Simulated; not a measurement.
BiTeBr under strains and displacements

Level of theory: DFT PBE, scalar-relativistic, plane waves, PAW.

Cutoff 420 eV; k points 9×9×4 on the computed 3-atom cell (Γ-centred); Gaussian smearing, width 0.02 eV; no spin polarisation.

Reference cell:

```
Bi Te Br
1.0
     4.30963    0.00000    0.00000
    -2.15481    3.73224    0.00000
     0.00000    0.00000    6.80777
Bi Te Br
1 1 1
Cartesian
  0.0000 0.0000 0.0419
  0.0000 2.4882 1.7764
  2.1548 1.2441 4.9896
```

Each variant moves atoms of this cell by the vectors given, if any (Å), and then applies a symmetric strain (tensor components, Cartesian axes). The reference cell isn't relaxed at this level. Energies are per atom at zero smearing, counted from the lowest variant. Pressure is positive in compression.

1. strain (xx yy zz yz xz xy, %) -2.41 -2.41 -0.91 0.00 0.00 0.00; moves: Bi1 (0.000, 0.000, -0.115); Te2 (0.000, 0.000, 0.212); Br3 (0.000, 0.000, -0.097)
2. strain (xx yy zz yz xz xy, %) 1.67 3.30 6.99 -0.24 0.41 -1.08; moves: Bi1 (0.110, -0.046, 0.179); Te2 (0.146, -0.054, -0.203); Br3 (-0.255, 0.101, 0.024)
3. strain (xx yy zz yz xz xy, %) 0.77 5.38 6.12 -1.09 -1.90 -4.00; moves: Bi1 (0.013, 0.007, 0.034); Te2 (-0.020, -0.012, -0.010); Br3 (0.007, 0.004, -0.024)
4. strain (xx yy zz yz xz xy, %) -2.37 -2.37 -0.87 0.00 0.00 0.00; moves: Bi1 (0.000, 0.000, -0.079); Te2 (0.000, 0.000, 0.141); Br3 (0.000, 0.000, -0.063)
5. strain (xx yy zz yz xz xy, %) 4.38 3.89 6.66 1.16 2.00 0.42; moves: Bi1 (0.008, 0.005, -0.021); Te2 (-0.018, -0.010, -0.016); Br3 (0.009, 0.005, 0.037)
6. strain (xx yy zz yz xz xy, %) 1.73 1.73 -1.27 0.00 0.00 0.00; moves: Bi1 (0.000, 0.000, 0.138); Te2 (0.000, 0.000, -0.044); Br3 (0.000, 0.000, -0.094)

```json
{"result": "A", "ΔE (meV/atom)": "4.1", "P (GPa)": "-2.79", "largest force (eV/Å)": "0.65", "gap on mesh (eV)": "1.22"}
{"result": "B", "ΔE (meV/atom)": "88.5", "P (GPa)": "1.32", "largest force (eV/Å)": "2.16", "gap on mesh (eV)": "1.11"}
{"result": "C", "ΔE (meV/atom)": "0.0", "P (GPa)": "0.94", "largest force (eV/Å)": "1.24", "gap on mesh (eV)": "1.50"}
{"result": "D", "ΔE (meV/atom)": "5.4", "P (GPa)": "-3.22", "largest force (eV/Å)": "1.00", "gap on mesh (eV)": "1.35"}
{"result": "E", "ΔE (meV/atom)": "6.6", "P (GPa)": "1.04", "largest force (eV/Å)": "1.59", "gap on mesh (eV)": "1.21"}
{"result": "F", "ΔE (meV/atom)": "46.6", "P (GPa)": "-0.01", "largest force (eV/Å)": "1.82", "gap on mesh (eV)": "1.32"}
```

Question: Which variant gave which result?

Answer: A is 3, B is 2, C is 4, D is 5, E is 6, F is 1.

Spin-orbit coupling is left out, which matters for the bands of heavy elements. An odd mesh misses points on the zone edge, so a gap read on it can be too wide.

Timing: 6 timed runs behind this (PBE single point; inputs of 3 atoms) took 11 to 67 s of wall time each (median 23 s), on one thread (processor not recorded). Launch command: `dft run input.yaml --threads 1 --pin off --max-ram 1331MiB --backend cpu --events-out ev --progress --plain --runs-dir out`. The program was a development build.
